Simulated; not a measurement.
# A series in wave cutoff on MgO

All results are calculated. One setting of a density functional single point varied, free energy counted from the run at the reference value, pressure positive in compression; periodic cell, basis, potentials, k mesh and filling as listed.

Structure of every row (space group P6_3mc, No. 186):
```
MgO
1.0
      3.3078     0.0000     0.0000
     -1.6539     2.8646     0.0000
      0.0000     0.0000     4.9829
Mg O
2 2
Direct
  0.33333 0.66667 0.00216
  0.66667 0.33333 0.50216
  0.33333 0.66667 0.40244
  0.66667 0.33333 0.90244
```

Settings of every row: functional LDA; dispersion none; potentials PAW; k mesh 4x4x2; k shift 0x0x0; occupations fixed; smearing width 0 eV; spin none; SCF threshold exponent -9; varied setting wave cutoff; reference wave cutoff 450 eV.

Limits: cutoff under the advised one; the cell comes from a prototype or a list of computed structures and needn't be the stable phase.

| row | wave cutoff (eV) | energy less reference (meV/atom) |
| --- | --- | --- |
| 1 | 250 | 1115 |
| 2 | 300 | 263 |
| 3 | 350 | ? |
| 4 | 400 | 8 |
| 5 | 450 | 0 |

Question: what energy less reference should row 3 give?

Worked fit of energy less reference. Measure energy less reference from the row at the highest cutoff, 0 meV/atom, and take the logarithm of what remains: 250 → 7.02, 300 → 5.57, 400 → 2.08. A straight line through these is ln|rest| = 15.403 − 0.0332 × cutoff, so the rest falls by a factor of e every 30.1 eV; from 3 rows that is a rough guide, not a law, and the row at the highest cutoff isn't the limit itself. At 350 eV the line gives ln|rest| = 3.783, a rest of 44 meV/atom, and so 0 + 44 = 44 meV/atom.

The calculation gave 57 meV/atom. The fit lies 13 meV/atom (23 % of the value, 1.2 % of the column's range) below it; its largest miss of a shown row is 101 meV/atom.

Cost: 5 timed runs behind this (inputs of 4 atoms) took 0.33 to 0.54 s of wall time each (median 0.41 s), on one thread of Arm Neoverse V2. The hosts were shared, so the times are rough. The program was a development build.
